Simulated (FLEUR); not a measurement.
# Ta3Ru (Fm-3m) in FLEUR: a series of runs, part 2 of 2

FLEUR MaX-R8.1 (later development tree).

## (4) Equation of state, r2SCAN, 16.00 Å³/atom (volume scaled by 0.96)

Changes to inp.xml since step 3:

```diff
@@ -27,3 +27,3 @@
       <xi:include xmlns:xi="http://www.w3.org/2001/XInclude" href="sym.xml"> </xi:include>
-      <bulkLattice scale="0.9795861087">
+      <bulkLattice scale="0.9864848297">
          <bravaisMatrix>
```

On the command line:

```bash
> inpgen -f crystal.txt -profile fastHighL
> # inp.xml edited to the form shown
> fleur_MPI
```

It took 81 s on 1 thread of Intel Xeon 6975P-C (Granite Rapids), shared host; peak memory 0.11 GiB.

Results (log left out):

| Quantity | Value |
| --- | --- |
| Free energy | -1398844.7789 eV |
| Band gap on the k mesh | none (metal or under the smearing width) |
| Valence electrons inside the program's atomic spheres | Ta 24.69, 24.49; Ru 14.32 (radii Ta 2.37, Ru 2.37 bohr) |

Caveat: the meta-GGA is that of a development version, with a GGA for the radial functions and cores and without core tails.

## (5) Equation of state, r2SCAN, 16.67 Å³/atom

Changes to inp.xml since step 4:

```diff
@@ -27,3 +27,3 @@
       <xi:include xmlns:xi="http://www.w3.org/2001/XInclude" href="sym.xml"> </xi:include>
-      <bulkLattice scale="0.9864848297">
+      <bulkLattice scale="1.0000000000">
          <bravaisMatrix>
```

On the command line:

```bash
> inpgen -f crystal.txt -profile fastHighL
> # inp.xml edited to the form shown
> fleur_MPI
```

Wall time 86 s (1 thread of Intel Xeon 6975P-C (Granite Rapids), shared host); peak memory 0.1 GiB.

Results (log left out):

- Free energy: -1398844.8430 eV
- Band gap on the k mesh: none (metal or under the smearing width)
- Valence electrons inside the program's atomic spheres: Ta 24.62, 24.42; Ru 14.25 (radii Ta 2.37, Ru 2.37 bohr)

Caveat: the meta-GGA is that of a development version, with a GGA for the radial functions and cores and without core tails.

## (6) Equation of state, r2SCAN, 17.33 Å³/atom (volume scaled by 1.04)

Changes to inp.xml since step 5:

```diff
@@ -27,3 +27,3 @@
       <xi:include xmlns:xi="http://www.w3.org/2001/XInclude" href="sym.xml"> </xi:include>
-      <bulkLattice scale="1.0000000000">
+      <bulkLattice scale="1.0131594038">
          <bravaisMatrix>
```

Potentials or basis: all-electron, FLAPW.

On the command line:

```bash
> inpgen -f crystal.txt -profile fastHighL
> # inp.xml edited to the form shown
> fleur_MPI
```

It took 94 s on 1 thread of Intel Xeon 6975P-C (Granite Rapids), shared host; peak memory 0.11 GiB.

It converged, with:

- Free energy: -1398844.7532 eV
- Band gap on the k mesh: none (metal or under the smearing width)
- Valence electrons inside the program's atomic spheres: Ta 24.55, 24.35; Ru 14.19 (radii Ta 2.37, Ru 2.37 bohr)

Caveat: the meta-GGA is that of a development version, with a GGA for the radial functions and cores and without core tails.

## (7) Equation of state, r2SCAN, 17.67 Å³/atom (volume scaled by 1.06)

Changes to inp.xml since step 6:

```diff
@@ -27,3 +27,3 @@
       <xi:include xmlns:xi="http://www.w3.org/2001/XInclude" href="sym.xml"> </xi:include>
-      <bulkLattice scale="1.0131594038">
+      <bulkLattice scale="1.0196128224">
          <bravaisMatrix>
```

On the command line:

```bash
> inpgen -f crystal.txt -profile fastHighL
> # inp.xml edited to the form shown
> fleur_MPI
```

Run time: 96 s. Hardware: 1 thread of Intel Xeon 6975P-C (Granite Rapids), shared host; peak memory 0.1 GiB.

Results (log left out):

```
Free energy                                           : -1398844.6597 eV
Band gap on the k mesh                                : none (metal or under the smearing width)
Valence electrons inside the program's atomic spheres : Ta 24.51, 24.32; Ru 14.16 (radii Ta 2.37, Ru 2.37 bohr)
```

Caveat: the meta-GGA is that of a development version, with a GGA for the radial functions and cores and without core tails.

## (8) Equation of state, r2SCAN

Potentials or basis: all-electron, FLAPW.

No new run: the results of the series are fitted here.

Results:

* Equilibrium volume: 16.59 Å³/atom
* Bulk modulus: 235 GPa

Energy against volume, from the lowest point:
| volume (Å³/atom) | energy (meV/atom) |
| --- | --- |
| 15.667 | 41.24 |
| 16.000 | 16.04 |
| 16.666 | 0.00 |
| 17.333 | 22.46 |
| 17.666 | 45.84 |

Caveat: the meta-GGA is that of a development version, with a GGA for the radial functions and cores and without core tails.
